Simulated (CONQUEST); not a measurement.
# BPO4 in CONQUEST: convergence with k mesh

Input of the first run (k mesh 1 × 1 × 1); the others differ in this setting and in those tied to it:

The input Conquest_input:

```
IO.Title BPO4
IO.Coordinates coords.dat
IO.FractionalAtomicCoords T
IO.Iprint 2
IO.Iprint_init 1
General.NumberOfSpecies 3
General.PseudopotentialType hamann
AtomMove.TypeOfRun static
AtomMove.FullStress T
Grid.GridCutoff 150
DM.SolutionMethod diagon
Diag.MPMesh T
Diag.GammaCentred T
Diag.MPMeshX 1
Diag.MPMeshY 1
Diag.MPMeshZ 1
Diag.kT 0.00183747
minE.SCTolerance 1e-6
SC.MaxIters 100
IO.AtomChargeOutput T
%block ChemicalSpeciesLabel
1 30.970 P
2 16.000 O
3 10.810 B
%endblock
```

coords.dat

```
    8.1862935719     0.0000000000     0.0000000000
    0.0000000000     8.1862935719     0.0000000000
    0.0000000000     0.0000000000    12.5477814675
12
  0.0407860000   0.9821590000   0.9976350000 1 T T T
  0.5407860000   0.4821590000   0.4976350000 1 T T T
  0.2501385000   0.5972575000   0.3601145000 2 T T T
  0.7501385000   0.0972575000   0.8601145000 2 T T T
  0.3412265000   0.2448475000   0.6303825000 2 T T T
  0.8412265000   0.7448475000   0.1303825000 2 T T T
  0.2453095000   0.8532235000   0.8706005000 2 T T T
  0.7453095000   0.3532235000   0.3706005000 2 T T T
  0.1612730000   0.2948700000   0.1468430000 2 T T T
  0.6612730000   0.7948700000   0.6468430000 2 T T T
  0.0215565000   0.5029985000   0.2374795000 3 T T T
  0.5215565000   0.0029985000   0.7374795000 3 T T T
```

Potentials or basis: PseudoDojo NC PBE, DZP, grid cutoff 150 Ha.

Command:

```console
$ OMP_NUM_THREADS=1 Conquest
```

The cell isn't the ideal one: atoms moved at random.

Hardware: 1 thread of AMD EPYC 7R43 64-Core Processor (Zen 3), on a shared host.

Problem. The values tried are 1 × 1 × 1, 2 × 2 × 1, 2 × 2 × 2, 3 × 3 × 2, 4 × 4 × 3, 5 × 5 × 3, 5 × 5 × 4, 6 × 6 × 4, 8 × 8 × 5, 9 × 9 × 6, loosest first. From which on does the pressure stay within 0.1 GPa of the tightest run that finished?

Solution. From 2 × 2 × 1 on.

```
   k mesh  energy less the tightest run, at zero smearing (meV/atom)  pressure (GPa)  largest force (eV/Å)  gap on the mesh (eV)  SCF cycles  CPU time (s)  peak memory (GiB)
1 × 1 × 1                                                     -22.08           27.17                17.029                 5.263           9            65                1.1
2 × 2 × 1                                                       2.24           28.03                17.144                 5.127           9            54                1.1
2 × 2 × 2                                                      -1.03           27.91                17.159                 5.128           9            70                1.1
3 × 3 × 2                                                      -0.02           27.96                17.149                 5.180           9            84                1.1
4 × 4 × 3                                                       0.00           27.95                17.149                 5.127           9            91                1.1
5 × 5 × 3                                                       0.00           27.95                17.149                 5.149           9            94                1.1
5 × 5 × 4                                                       0.00           27.95                17.149                 5.149           9           130                1.1
6 × 6 × 4                                                       0.00           27.95                17.149                 5.127           9           180                1.1
8 × 8 × 5                                                       0.00           27.95                17.149                 5.127           9           300                1.1
9 × 9 × 6                                                       0.00           27.95                17.149                 5.133           9           420                1.1
```

Against the tightest run, the energy stays within 1 meV/atom from 3 × 3 × 2 on; the largest force stays within 0.005 eV/Å from 3 × 3 × 2 on; the gap on the mesh stays within 0.01 eV from 6 × 6 × 4 on. Meshes of other sizes hit other points, so gaps and Fermi surfaces needn't settle smoothly. The tightest run that finished is the yardstick and may itself not be fully converged.

Caveat, for the tightest run too: an odd mesh through Γ misses points on the zone boundary, where band edges often lie; the basis of atomic orbitals isn't converged, which shifts pressures, moduli and gaps.
